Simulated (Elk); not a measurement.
Magneto-optics of DyBi (Fm-3m)

```xyz
2
Lattice="0.0000 3.1547 3.1547 3.1547 0.0000 3.1547 3.1547 3.1547 0.0000" Properties=species:S:1:pos:R:3 pbc="T T T"
Dy    3.1547    3.1547    3.1547
Bi    0.0000    0.0000    0.0000
```

The geometry is a structure from the Materials Project, held fixed and not relaxed.

Settings: PBE, 8×8×8 k mesh, Fermi–Dirac smearing of 0.05 eV. Elk is version 11.2.3 with local patches, all-electron APW+lo. Site moments are integrated in spheres about the atoms. Seed fields start moments on Dy1↑.

Spin–orbit coupling is on, with moments along z. The ground state is converged again, to looser thresholds, on a 12×12×12 mesh, where the moments are read and the optical conductivity of independent particles is summed with a Lorentzian width of 0.4 eV and a Drude term of the same width. θ + iε = −σxy/(σxx √(1 + 4πiσxx/ω)) for light along z, polarised along x, and the spin magnetisation along +z, which has the majority spins' angular momentum along −z.

| ħω (eV) | rotation θ (°) | ellipticity ε (°) | Re σxx (10¹⁵ s⁻¹) | ω Im σxy (10³⁰ s⁻²) |
| --- | --- | --- | --- | --- |
| 0.50 | -0.284 | -0.224 | 2.87 | +0.096 |
| 0.80 | +0.121 | -0.537 | 2.60 | +0.052 |
| 1.10 | +0.543 | -0.197 | 2.40 | -0.084 |
| 1.40 | +0.456 | +0.120 | 2.42 | -0.126 |
| 1.70 | +0.330 | +0.327 | 2.54 | -0.184 |
| 2.00 | +0.143 | +0.341 | 2.70 | -0.185 |
| 2.29 | +0.030 | +0.385 | 2.91 | -0.226 |
| 2.59 | -0.119 | +0.338 | 3.21 | -0.211 |
| 2.89 | -0.246 | +0.254 | 3.53 | -0.133 |
| 3.19 | -0.281 | +0.062 | 3.88 | +0.061 |
| 3.49 | -0.202 | -0.062 | 4.25 | +0.194 |
| 3.79 | -0.075 | -0.098 | 4.61 | +0.183 |
| 4.09 | -0.027 | -0.065 | 4.91 | +0.113 |
| 4.39 | +0.029 | -0.083 | 5.06 | +0.059 |
| 4.69 | +0.136 | -0.046 | 5.03 | -0.169 |
| 4.99 | +0.187 | +0.080 | 4.91 | -0.391 |
| 5.29 | +0.180 | +0.217 | 4.84 | -0.492 |
| 5.59 | +0.061 | +0.382 | 4.79 | -0.346 |
| 5.89 | -0.195 | +0.423 | 4.69 | +0.235 |
| 6.19 | -0.424 | +0.206 | 4.55 | +0.907 |
| 6.49 | -0.322 | -0.080 | 4.21 | +0.693 |
| 6.78 | -0.080 | -0.071 | 3.70 | +0.126 |

**Question.** What spin and orbital moments go with this spectrum?

**Answer.** Site moments (μB): Dy1 4.54, Bi2 -0.02. Cell moment 4.58 μB. Orbital moments in the spheres (μB, signed like the spin moments): Dy1 +2.368, Bi2 +0.003.

Elk makes no search for lower states. An unnamed-code run of the same cell ends with similar spin moments, but no second code checked the orbital moments or the optical spectrum, which moves with the basis, the empty states and the mesh. Without U a semilocal functional puts the f levels too near the Fermi level, which can change moments and the order of magnetic states; site and cell moments are spin moments. With open f shells a run can end in a state that isn't the lowest. Elk adds the coupling by second variation, which makes splittings of heavy p states low. The state reached may lie above the lowest one, so it isn't offered as the ground state. None of this fixes the real material's magnetic order: only patterns that fit the cell were computed, at zero temperature, with a functional that can overstate moments.

Time and hardware: the Elk run behind this (2 atoms in its input) took 4.3 min of wall time on 2 threads of Intel Xeon Platinum 8488C (Sapphire Rapids). Launch command: `OMP_NUM_THREADS=2 elk`. The host was shared with other jobs.
